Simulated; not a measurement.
**BeSe: the effect of functional**

BeSe:

```xyz
2
Lattice="0.0000 2.5350 2.5350 2.5350 0.0000 2.5350 2.5350 2.5350 0.0000" Properties=species:S:1:pos:R:3 pbc="T T T"
Se    3.8025    3.8025    3.8025
Be    0.0000    0.0000    0.0000
```

Alike in all runs:

```yaml
Program: an electronic-structure code
Task: band structure
Potentials_or_basis: all-electron LAPW, scalar-relativistic
Basis_error_allowed: 0.001 eV/atom
k_mesh: 9 × 9 × 9
Occupations: fermi-dirac, width 0.05 eV
Spin: no spin polarisation
```

Q: One run gave: gap on the mesh 3.09 eV; pressure 4.8 GPa. Which functional did it use?
A. PBE
B. LDA
C. r2SCAN
D. PBEsol

A: C.

```csv
functional,cutoff,gap on the mesh (eV),pressure (GPa)
PBE,258 eV (chosen from the basis error),2.62,5.4
LDA,259 eV (chosen from the basis error),2.47,0.6
PBEsol,258 eV (chosen from the basis error),2.47,2.9
r2SCAN,258 eV (chosen from the basis error),3.09,4.8
```

Caveats: the mesh misses the band edges, which the band path finds closer together.

Timing: 4 timed runs behind this (inputs of 2 atoms) took 8.4 to 11 s of wall time each, on one thread of Arm Neoverse V2. Of these: LDA band structure, 8.4 s; r2SCAN band structure, 11 s. This isn't a like-for-like benchmark. The hosts were shared, and the program was a development build.
